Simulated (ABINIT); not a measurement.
Input of an ABINIT 10.8.3 (patched build) run:

run.abi

```
ndtset 2

pp_dirpath "./"
pseudos "Hf.GGA_PBE-JTH.xml, S.GGA_PBE-JTH.xml"

acell 3*1.0
rprim
     6.8779684858     0.0000000000     0.0000000000
    -3.4389842429     5.9564954351     0.0000000000
     0.0000000000     0.0000000000    11.4433545989
ntypat 2
znucl 72 16
natom 3
typat 1 2 2
xred
     0.0000000000     0.0000000000     0.0000000000
     0.3333333333     0.6666666667     0.2360479500
     0.6666666667     0.3333333333     0.7639520500

ecut 544.227725 eV
pawecutdg 40.0

ixc 14

occopt 3
tsmear 0.00183747

nstep 100

iomode 3
prtwf 0
prteig 0
prtebands 0
prtden1 1

kptopt1 1
ngkpt1 8 8 5
nshiftk1 1
shiftk1 0.0 0.0 0.0
nband1 16
tolvrs1 1.0e-9

iscf2 -2
getden2 1
nband2 20
nbdbuf2 2
tolwfr2 1.0e-12
kptopt2 -7
ndivsm2 6
prteig2 1
prtvol2 -3
kptbounds2
     0.0000000000     0.0000000000     0.0000000000
     0.5000000000     0.0000000000     0.0000000000
     0.3333333333     0.3333333333     0.0000000000
     0.0000000000     0.0000000000     0.0000000000
     0.0000000000     0.0000000000     0.5000000000
     0.5000000000     0.0000000000     0.5000000000
     0.3333333333     0.3333333333     0.5000000000
     0.0000000000     0.0000000000     0.5000000000
```

Potentials or basis: JTH PAW PBE v2.0.

Launch:

```console
$ abinit run.abi > log 2>&1
```

(1) Estimate the band gap along the path.

(2) Estimate the pressure.

(3) Estimate the band gap on the k mesh.

(4) What does it give for the largest force?

Answers

(1) 1.25 eV, indirect (least direct gap 2.05 eV).

(2) 3.2 GPa.

(3) 1.27 eV, indirect (least direct gap 1.99 eV).

(4) 0.233 eV/Å.

Caveat: the PAW data sets were made with another functional, which shifts forces and pressure a little; spin-orbit coupling is left out, which moves the levels of the heavy elements; this functional lacks dispersion, which binds the layers, so the pressure and a relaxed spacing across them are unreliable.

**Experimental background.**

“Stress-Tuned Optical Transitions in Layered 1T-MX2 (M= Hf, Zr, Sn; X= S, Se) Crystals”, 2022, arxiv:2210.12074 quotes, for a bulk crystal of HfS2: band gap 1.96 eV (indirect).

A measured gap of HfS2 is 1.96 eV (indirect; quoted in “Stress-Tuned Optical Transitions in Layered 1T-MX2 (M= Hf, Zr, Sn; X= S, Se) Crystals”, 2022, arxiv:2210.12074); the calculated 1.25 eV misses it by -0.71 eV. Spin-orbit coupling on Hf is left out. The value is that of revPBE, without temperature or zero-point motion. Semilocal functionals fall short of measured gaps as a rule. The cell is a database's relaxed one, not the measured one, which moves gaps too.

Timing: the revPBE band structure behind this (3 atoms in its input) took 1.9 min on one thread of Arm Neoverse V1. The host was shared with other jobs.
